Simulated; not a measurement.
Optical constants of AlInSb$_{2}$

Computed with DFT LDA, scalar-relativistic, plane waves, PAW. Plane waves to 420 eV; Γ-centred k mesh 12×12×12; Gaussian smearing of 0.01 eV. No spin polarisation.

Relaxed structure:
```
Al In Sb
1.0
     2.21891    1.28109    7.24698
    -2.21891    1.28109    7.24698
     0.00000   -2.56218    7.24698
Al In Sb
1 1 2
Cartesian
  0.0000 0.0000 0.0113
  0.0000 0.0000 10.8553
  0.0000 0.0000 19.1146
  0.0000 0.0000 8.0655
```

Spin–orbit coupling is left out, which matters for heavy elements.

Independent-particle response (no local fields, no excitons) on a 18×18×18 mesh, broadened by 0.1 eV. Light polarised along y. The bands above those solved add 0.17 to ε₁ at zero frequency; that share is added as a constant.

(1) Tabulate ε₁ and ε₂ against photon energy.

(2) Where is the highest local maximum of ε₂ between 0.3 and 7 eV?

(3) How do the static value and the gaps compare?

## Answers

(1)
```tsv
E (eV)	ε₁	ε₂
0.1	15.55	0.00
0.6	16.70	1.40
1.1	17.70	1.99
1.6	23.99	5.77
2.1	13.84	14.19
2.6	13.12	11.76
3.1	17.21	20.24
3.6	-4.09	30.27
4.1	-7.18	13.91
4.6	-4.84	11.52
5.1	-6.99	7.38
5.6	-5.57	5.00
6.1	-4.45	3.41
6.6	-3.40	2.65
7.1	-2.87	2.55
```

(2) At 3.5 eV, where ε₂ = 33.0.

(3) ε₁(0) = 15.50; on the self-consistent k mesh the Kohn–Sham gap is 0.45 eV and the least direct gap 0.45 eV.

Cost: 1 run of about 18 core-minutes, on Arm Neoverse V2 (shared hosts).